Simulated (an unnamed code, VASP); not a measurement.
Given: the input of a run of the unnamed code on HgS.

The input input.yaml:

```yaml
crystal:
  lattice:
    - [0.0, 2.8454997784, 2.8454997784]
    - [2.8454997784, 0.0, 2.8454997784]
    - [2.8454997784, 2.8454997784, 0.0]
  atoms:
    - { symbol: Hg, position: [0.0, 0.0, 0.0] }
    - { symbol: S, position: [0.5, 0.5, 0.5] }
hamiltonian:
  xc: pbesol
  pseudopotentials: { kind: paw }
kpoints:
  mp_grid: { grid: [8, 8, 8] }
scf:
  occupations: { method: fermi_dirac, width: 0.05 }
output:
  forces: true
  stress: true
  eigenvalues: true
```

Potentials or basis: unnamed-code PAW.

Command:

```bash
$ dft run input.yaml --threads 1 --pin off --max-ram 3584MiB --backend cpu --events-out ev --progress --plain --runs-dir out
```

Problem. Translate it to VASP 6.6.1. Potentials there: VASP PAW PBE potentials, release 64 (Hg, S).

Solution. As run (the cutoff follows the program's own potentials):

The input INCAR:

```
PREC     = Accurate       # precision mode
ENCUT    = 520            # plane-wave cutoff, eV
EDIFF    = 1E-7           # SCF threshold, eV
ISMEAR   = -1             # smearing method
SIGMA    = 0.05           # smearing width, eV
LREAL    = False          # projectors in reciprocal space
LASPH    = True           # aspherical terms in the spheres
NELM     = 100            # most SCF steps
ALGO     = Normal         # electronic algorithm
ISIF     = 2              # what is computed and relaxed
LWAVE    = False          # write WAVECAR
LCHARG   = False          # write CHGCAR
GGA      = PS             # functional
NBANDS   = 16             # bands
```

The input KPOINTS:

```
regular mesh
0
Gamma
  8 8 8
```

POSCAR

```
HgS
1.0
    0.0000000000      2.8454997784      2.8454997784
    2.8454997784      0.0000000000      2.8454997784
    2.8454997784      2.8454997784      0.0000000000
Hg S
1 1
Direct
    0.0000000000      0.0000000000      0.0000000000
    0.5000000000      0.5000000000      0.5000000000
```

Potentials or basis: VASP PAW PBE potentials, release 64 (Hg, S).

Command:

```console
$ cat potpaw_PBE.64/Hg/POTCAR potpaw_PBE.64/S/POTCAR > POTCAR
$ mpirun -np 1 vasp_std > vasp.out
```

Both were run:

|  | VASP | unnamed code | unnamed code less VASP |
| --- | --- | --- | --- |
| gap on the k mesh at the Fermi level (eV) | none | none | - |
| pressure (GPa) | -7.4 | -7.7 | -0.28 |

A gap of «none» marks a metal or a gap that the smearing closes. The two sets of potentials don't hold the same shells in valence.

Caveats: the PAW data sets were made with another functional, which shifts forces and pressure a little (VASP); the PAW data sets come from PBE, with cores solved anew for the run's functional, which leaves a small shift of forces and pressure (unnamed code). The runs have no spin-orbit coupling, so splittings on Hg are missing.

How long it took:

- unnamed code: 1.8 s of wall time on 1 thread of an Intel Xeon at 2.3 GHz, started by `dft run input.yaml --threads 1 --pin off --max-ram 3584MiB --backend cpu --events-out ev --progress --plain --runs-dir out`.

Each time is that of a single run on a host shared with other jobs, which can slow it. A time includes anything else that the run computed. The unnamed code was a development build.
